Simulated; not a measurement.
EuO:

```
CELL_PARAMETERS angstrom
0.00000 2.57195 2.57195
2.57195 0.00000 2.57195
2.57195 2.57195 0.00000
ATOMIC_POSITIONS crystal
Eu 0.00000 0.00000 0.00000
O 0.50000 0.50000 0.50000
```

- Program: an electronic-structure code
- Task: relaxation of cell and atoms
- Functional: exchange-only PBE
- Potentials or basis: built-in PAW
- Cutoff: 420 eV (not typed: the program's choice for these potentials)
- k mesh: 9 × 9 × 9
- Occupations: fermi-dirac, width 0.05 eV
- Spin: collinear spin, ferromagnetic start
- Starting moments: [7.0, 0.0] μB

At the start: volume 17.01 Å³/atom.

Problem. How do energy, volume and symmetry change on relaxing?

Solution. It ends after 8 steps and the volume is 18.88 Å³/atom (+11.0 %); space group Fm-3m (No. 225, to 0.05 Å); moment 7.00 μB per cell.

Step by step:
| step | energy change (eV) | largest force (eV/Å) | volume (Å³) |
| --- | --- | --- | --- |
| 1 | 0.0000 | 0.0000 | 34.03 |
| 2 | -0.0546 | 0.0000 | 39.25 |
| 3 | -0.0770 | 0.0000 | 37.72 |
| 4 | -0.0781 | 0.0000 | 37.48 |
| 5 | -0.0938 | 0.0000 | 37.48 |
| 6 | -0.0935 | 0.0000 | 37.73 |
| 7 | -0.0934 | 0.0000 | 37.76 |
| 8 | -0.0941 | 0.0000 | 37.76 |

Final structure:
```
Eu O
1.0
     0.00000    2.66280    2.66280
     2.66280    0.00000    2.66280
     2.66280    2.66280    0.00000
Eu O
1 1
Direct
  0.00000 0.00000 0.00000
  0.50000 0.50000 0.50000
```

Caveat: the plane-wave basis is chosen anew once the cell has moved, so the energies of steps on either side of that aren't comparable; the pressure holds a Pulay correction of +0.5 GPa for the finite cutoff; the volume moved by +11 % from the deposited cell, more than functionals usually miss; a cell with one magnetic atom can't hold antiferromagnetic order, which such compounds often take; without U or exact exchange the f levels are misplaced, which can close gaps and shift moments and volumes; the PAW data sets come from PBE, with cores solved anew for the run's functional, which leaves a small shift of forces and pressure.

Timing: the run behind this (2 atoms in its input) took 5.2 s of wall time on 2 threads of AMD EPYC 9B45 (Zen 5), with a peak memory of 0.43 GiB. Command: `dft run input.yaml --threads 2 --pin off --max-ram 5120MiB --backend cpu --events-out ev --progress --plain --runs-dir out`. The host was shared, and the program was a development build.
